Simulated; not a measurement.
Runs of the program on TePd. Symmetry: P6_3/mmc, No. 194, hexagonal system. Conventional cell: a = 4.152 Å, b = 4.152 Å, c = 5.672 Å, α = 90.00°, β = 90.00°, γ = 120.00°. Te (site symmetry -6m2) has 6 Pd at 2.79 Å as nearest neighbours. Pd (site symmetry -3m) has 6 Te at 2.79 Å and 2 Pd at 2.84 Å as nearest neighbours.

```csv
task,level,spin,cell,k mesh,points for each segment of the path,gap on the mesh (eV),pressure (GPa),relaxed volume (Å³/atom)
relaxation of cell and atoms,LDA,off,relaxed,7 × 7 × 5,-,-,0.0,(a)
relaxation of cell and atoms,PBEsol,off,relaxed,7 × 7 × 5,-,-,0.0,21.03
band structure,LDA,off,as given,7 × 7 × 5,14,none,-3.4,-
band structure,PBEsol,off,as given,7 × 7 × 5,14,none,(b),-
band structure,LDA,"SOC, no magnetisation",as given,5 × 5 × 4,14,none,-3.6,-
```

Alike in all rows: potentials or basis built-in PAW; cutoff (eV) 420; smearing fermi-dirac 0.05 eV.

Question: Fill in the values left out.

Answer: (a) 20.55; (b) -0.7.

Caveats: the PAW data sets come from PBE, with cores solved anew for the run's functional, which leaves a small shift of forces and pressure; the plane-wave basis is chosen anew once the cell has moved, so the energies of steps on either side of that aren't comparable (some runs); spin-orbit coupling is left out, which moves the levels of the heavy elements (some runs).

A k mesh can miss the band edges, and rows without SOC leave out spin-orbit coupling on Pd, Te.

A gap of «none» marks a metal or a gap under the smearing width.

Runs at the PBE level aren't shown here.

Wall time of the runs with 4 atoms in the input: LDA band structure, 2.4 s; PBEsol band structure, 2.6 s; LDA cell relaxation, 3 s; PBEsol cell relaxation, 3.2 s; LDA band structure with spin-orbit coupling, 36 s. They ran on 2 threads of AMD EPYC 9R45 (Zen 5). Each time covers all that its run computed. The hosts were shared, so the times are rough. The program was a development build.
